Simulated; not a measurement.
Relaxed (101) slab cut from InP$_{3}$ (space group R-3m (No. 166)); the slab's formula is InP3, its outer planes InP3 (top) and InP3 (bottom):

```xyz
24
Lattice="5.3996 0.0000 0.0000 0.2877 5.3919 0.0000 0.0000 0.0000 28.7133" Properties=species:S:1:pos:R:3 pbc="T T T"
In    1.3043    1.2365    7.8827
P     4.1625    3.9463    7.7226
P     3.8744    0.7419    7.9085
P     0.9473    3.8294    7.9085
P     1.1507    3.8766   10.1334
P     3.9324    0.9425   10.1334
P     0.7179    0.6806   10.3949
In    3.7258    3.5323   10.3939
In    1.0720    1.0164   12.9781
P     4.0180    3.8093   13.0189
P     3.6470    0.6145   13.2456
P     0.8079    3.6091   13.2456
P     0.8895    3.6863   15.4677
P     3.7285    0.6918   15.4677
P     0.5185    0.4915   15.6944
In    3.4644    3.2845   15.7353
In    0.8106    0.7685   18.3194
P     3.8186    3.6202   18.3184
P     3.3858    0.4242   18.5799
P     0.6040    3.3584   18.5799
P     0.6620    3.5589   20.8048
P     3.5891    0.4714   20.8048
P     0.3740    0.3545   20.9907
In    3.2322    3.0643   20.8306
```

Level of theory: DFT PBEsol, scalar-relativistic, plane waves, PAW. Settings: cutoff 420 eV, Γ-centred mesh 7×7×1 on the computed 24-atom cell, Gaussian smearing of 0.10 eV; no spin polarisation. The cell repeats along c with a dipole correction in the vacuum.

The potential is the smooth part; its values at the atoms depend on the PAW datasets.

Q: How does the plane-averaged electrostatic potential energy of an electron run along c, counted from the Fermi level?

A: z (Å), V (eV) and a bar:
```
     2.99       4.48 ##############################
     3.29       4.48 ##############################
     3.59       4.48 ##############################
     3.89       4.48 ##############################
     4.19       4.48 ##############################
     4.49       4.48 ##############################
     4.79       4.47 ##############################
     5.08       4.46 ##############################
     5.38       4.43 ##############################
     5.68       4.36 ##############################
     5.98       4.21 ##############################
     6.28       3.83 #############################
     6.58       2.93 ############################
     6.88       0.82 ########################
     7.18      -4.12 #################
     7.48     -11.03 ######
     7.78     -15.03
     8.08     -13.92 ##
     8.37      -8.24 ##########
     8.67      -2.03 ####################
     8.97       0.68 ########################
     9.27       0.01 #######################
     9.57      -4.43 ################
     9.87     -11.02 ######
    10.17     -14.76
    10.47     -13.49 ##
    10.77      -8.10 ###########
    11.07      -2.27 ####################
    11.37       1.26 #########################
    11.66       2.34 ###########################
    11.96       1.61 ##########################
    12.26      -1.39 #####################
    12.56      -6.89 #############
    12.86     -12.78 ###
    13.16     -15.01
    13.46     -12.13 ####
    13.76      -5.59 ###############
    14.06      -0.32 #######################
    14.36       1.17 #########################
    14.66      -0.32 #######################
    14.95      -5.59 ###############
    15.25     -12.13 ####
    15.55     -15.01
    15.85     -12.78 ###
    16.15      -6.89 #############
    16.45      -1.39 #####################
    16.75       1.61 ##########################
    17.05       2.34 ###########################
    17.35       1.26 #########################
    17.65      -2.27 ####################
    17.95      -8.10 ###########
    18.24     -13.49 ##
    18.54     -14.76
    18.84     -11.02 ######
    19.14      -4.43 ################
    19.44       0.01 #######################
    19.74       0.68 ########################
    20.04      -2.03 ####################
    20.34      -8.24 ##########
    20.64     -13.92 ##
    20.94     -15.03
    21.24     -11.03 ######
    21.53      -4.12 #################
    21.83       0.82 ########################
    22.13       2.93 ############################
    22.43       3.83 #############################
    22.73       4.21 ##############################
    23.03       4.36 ##############################
    23.33       4.43 ##############################
    23.63       4.46 ##############################
    23.93       4.47 ##############################
    24.23       4.48 ##############################
    24.53       4.48 ##############################
    24.83       4.48 ##############################
    25.12       4.48 ##############################
    25.42       4.48 ##############################
    25.72       4.48 ##############################
```

The vacuum level lies 4.48 eV above the Fermi level.

Cost: 1 run of about 18 core-minutes, on Intel Xeon Platinum 8259CL (Skylake/Cascade Lake) (shared hosts).